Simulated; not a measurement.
The cell is the one relaxed in the Materials Project (mp-24719), not relaxed further here; entries there can be hypothetical.

Input and log of a run on NiH: DFT, LDA, all-electron PAW with datasets made for the crystal, scalar-relativistic.

```yaml
crystal:
  lattice:
    - [0.0, 1.8386712457, 1.8386712457]
    - [1.8386712457, 0.0, 1.8386712457]
    - [1.8386712457, 1.8386712457, 0.0]
  atoms:
    - { symbol: Ni, position: [0.0, 0.0, 0.0] }
    - { symbol: H, position: [0.5, 0.5, 0.5] }
kpoints:
  mp_grid: { grid: [15, 15, 15] }
  band_path:
    path:
      - [0.0, 0.0, 0.0]
      - [0.5, 0.0, 0.5]
      - [0.625, 0.25, 0.625]
      - [0.375, 0.375, 0.75]
      - [0.0, 0.0, 0.0]
      - [0.5, 0.5, 0.5]
      - [0.5, 0.25, 0.75]
      - [0.5, 0.0, 0.5]
    npoints: 8
scf:
  occupations: { method: fermi_dirac, width: 0.05 }
hamiltonian:
  xc: lda
  pseudopotentials: { kind: all_electron, datasets: crystal }
output:
  forces: true
  stress: true
  eigenvalues: true
  efg: { contact_densities: true }
```

The log:

```
hamiltonian.pseudopotentials.datasets: crystal makes datasets for this crystal and solves the spheres of its atoms anew in each pass: cutoff 380.0 eV, the density's 1520.0 eV; for an error of 0.50 meV an atom under PBE, 1.0 meV for the cell; an energy difference from a run of another recipe may be off by several times the error for the cell, under r2SCAN by more, where some 0.1 meV an atom stays at smaller errors; H in spheres of 0.651 Å, 1 of its electrons in bands; Ni in spheres of 1.185 Å, 10 of its electrons in bands, 8 on its site; only band paths and densities of states list, in semicore columns, the levels of the semicore shells that are solved separately: 3s of Ni, 3p of Ni
Engine: dft
Pseudopotentials: kind: all_electron
Pseudopotential: Ni, paw, valence charge 18, recommended cutoff 380 eV (normal), Koelling and Harmon's equation, gaussian nucleus
Pseudopotential: H, paw, valence charge 1, recommended cutoff 380 eV (normal), Koelling and Harmon's equation, gaussian nucleus
Functional definition: SPW92
  exchange = slater_x
  correlation = pw_c
Crystal: 2 atoms, lattice volume = 12.432 Å³
Basis set: ecut = 380 eV, 181 PW (Γ)
Bands: 10, of which v1, the nominal top of the filled ones, is band 6 counted from 1 (5 counted from 0)
Symmetry: 48 space group operations
Space group: Fm-3m (ITA 225), of the structure as read, at distance tolerance 2.3e-5 Å
k-points: 120 of 3375
Non-local potential: Ni, projectors of the file, l = 0: 1, l = 1: 1, l = 2: 2
Non-local potential: H, projectors of the file, l = 0: 1, l = 1: 1
PAW form: soft (Blöchl's): semilocal exchange-correlation on the pseudo side does not see the compensation charge
PAW one-centre angular grid: Ni, 590 points (default); XC on its mesh's 1885 points in the sphere
PAW one-centre angular grid: H, 110 points (default); XC on its mesh's 2017 points in the sphere
Initial density: superposition of atomic densities (neutral atoms: chi_scale 0, normalization atom)
Initial wavefunctions: pseudopotential atomic-orbital guess
Functional: x = slater, c = lda
iter 1 solved again at ethr=4.09e-2 eV; its pass at ethr=1.00e-1 eV (dr2=4.49e0 eV) is discarded
SCF iter   1: F=—  HF=-41333.681536 eV  |F-HF|=—  |Δ(HF+E_count)|=         —  Δρ=2.14e-1  dr2=4.59e0  ethr=4.09e-2  ⟨swp⟩=2.0  Hψ=7041  notcnv=0
preconditioner: auto → none  [metal: Δε(μ)=0.014 eV  Ē_g=13.380 eV  σ=0.050 eV  W_gap=0.07  n_scr=0 (ndim 8)  ℏωp=34.9 eV  f_vac=0.000  D(μ)=1.48/eV (n_scr^D=14)]
SCF iter   2: F=—  HF=-41334.043151 eV  |F-HF|=—  |Δ(HF+E_count)|=   3.62e-1  Δρ=2.09e-1  dr2=4.02e0  ethr=4.09e-2  ⟨swp⟩=3.0  Hψ=3449  notcnv=0
iter 3 solved again at ethr=6.25e-4 eV; its pass at ethr=3.65e-2 eV (dr2=6.87e-2 eV) is discarded
SCF iter   3: F=—  HF=-41332.558236 eV  |F-HF|=—  |Δ(HF+E_count)|=    1.48e0  Δρ=2.54e-2  dr2=7.01e-2  ethr=6.25e-4  ⟨swp⟩=2.4  Hψ=4991  notcnv=0  defer=8
SCF iter   4: F=—  HF=-41332.529065 eV  |F-HF|=—  |Δ(HF+E_count)|=   2.92e-2  Δρ=5.55e-3  dr2=2.69e-3  ethr=6.25e-4  ⟨swp⟩=2.1  Hψ=2415  notcnv=0  defer=1
SCF iter   5: F=—  HF=-41332.529374 eV  |F-HF|=—  |Δ(HF+E_count)|=   3.09e-4  Δρ=1.54e-3  dr2=2.06e-4  ethr=2.45e-5  ⟨swp⟩=2.1  Hψ=2782  notcnv=0  defer=3
SCF iter   6: F=—  HF=-41332.529358 eV  |F-HF|=—  |Δ(HF+E_count)|=   1.61e-5  Δρ=4.99e-4  dr2=2.10e-5  ethr=1.87e-6  ⟨swp⟩=2.0  Hψ=2742  notcnv=0  defer=2
SCF iter   7: F=—  HF=-41332.529355 eV  |F-HF|=—  |Δ(HF+E_count)|=   2.43e-6  Δρ=5.45e-5  dr2=2.53e-7  ethr=1.91e-7  ⟨swp⟩=2.1  Hψ=1928  notcnv=0
SCF iter   8: F=-41332.529355 eV  HF=-41332.529355 eV  |F-HF|=2.18e-9  |Δ(HF+E_count)|=   3.63e-8  Δρ=4.57e-6  dr2=2.21e-9  ethr=2.30e-9  ⟨swp⟩=3.0  Hψ=2259  notcnv=0
SCF 1 converged in 8 iterations: F = -41332.529351 eV  dr2 = 2.21e-9
  Residual-converged pass: ⟨swp⟩=3.0  Hψ=2182  notcnv=0  max |occ|·‖R‖ = 5.2e-6 eV (tolerance 5.3e-6 eV)  dr2=2.37e-9  dr2_onsite=1.44e-9  max |Δocc| = 4.4e-10
  greatest PAW one-centre occupation: 0.840 electrons in one spin orbital (limit 2), on the Ni atom at site 0 (counted from 0), in its partial waves of l = 2
NSCF: frozen V_eff on 57 k-points
SCF converged after 8 iterations
Free energy (F): -41332.529351 eV
Harris-Foulkes:  -41332.529351 eV  (|F-HF|=2.18e-9)
Internal energy: -41332.522384 eV  (E = F + TS)
E sigma→0 (E₀):  -41332.525867 eV
Entropy (-TS):   -0.006967 eV (-3.483 meV/atom)
Past the cutoff: the bands carry plane waves up to 1.75 times it, of which those up to 1.5 times it add -0.000197 eV an atom, each by itself; the spheres take 0.000152 eV an atom off the energy for waves past 1.75 times it
By the cutoff:   a pressure is off by up to 0.010 GPa (1.2 times the spheres' own share and the shells' term, over an atom's volume, and 0.004 GPa: a bound that held against runs at twice the plane waves)
Past the cutoffs: a stress includes 0.0054 GPa for waves and charges beyond them, in addition to the slope of what the spheres take
In the spheres:  the bands' charges fall short by 3.3e-7 e at most (sound up to 1e-3), those of shells solved beside the bands by 1.0e-7 e (sound up to 5e-4)
Fermi energy:    17.171566 eV
--- Per-component energies (eV) ---
  The terms above E_closure are by the made datasets' own strengths, without shells solved beside the bands.
--- Forces (eV/Å), atoms counted from 1 ---
  atom   1  Ni     0.00000000    -0.00000000    -0.00000000
  atom   2  H      0.00000000    -0.00000000    -0.00000000
  max |Σ_I F_I| component: 7.07e-31 eV/Å
--- Stress (GPa, compression-positive) ---
       -7.760883       0.000000      -0.000000
        0.000000      -7.760883      -0.000000
        0.000000       0.000000      -7.760883
  P = ⅓ Tr σ = -7.7609 GPa (-77.609 kbar)
  It holds what live shells' own plane waves past their cutoff add
--- PAW observables at the nuclei: V_zz in 10²¹ V/m², potentials from the cell's mean, atoms counted from 1 ---
  atom   1  Ni V_zz =    -0.000000   η = 0.0000   by run symmetry: forbidden
            electrostatic potential = -3571.974140 V   contact ρ = 129755.907313 e/Å³
  atom   2  H  V_zz =    +0.000000   η = 0.0000   by run symmetry: forbidden
            electrostatic potential = -48.589698 V   contact ρ = 2.381534 e/Å³
--- Band table (eV; the first three rows and the last of 120) ---
  k-point 0: bands = ["4.6596", "15.0594", "15.0594", "15.0594", "15.9175", "15.9175", "32.3343", "38.3891"]
  k-point 1: bands = ["4.8081", "15.0101", "15.0939", "15.0939", "15.8966", "15.8966", "31.5149", "37.3639"]
  k-point 2: bands = ["5.2483", "14.8655", "15.1693", "15.1693", "15.8631", "15.8631", "29.6312", "35.6464"]
  k-point 119: bands = ["10.2527", "14.0642", "14.3345", "15.6964", "16.8687", "20.2459", "22.2412", "22.9445"]
```

Spin polarisation is left out, and whether a magnetic state lies lower isn't shown here.

The run behind this (2 atoms in its input) took 16 s on one thread (processor not recorded). The program was a development build.
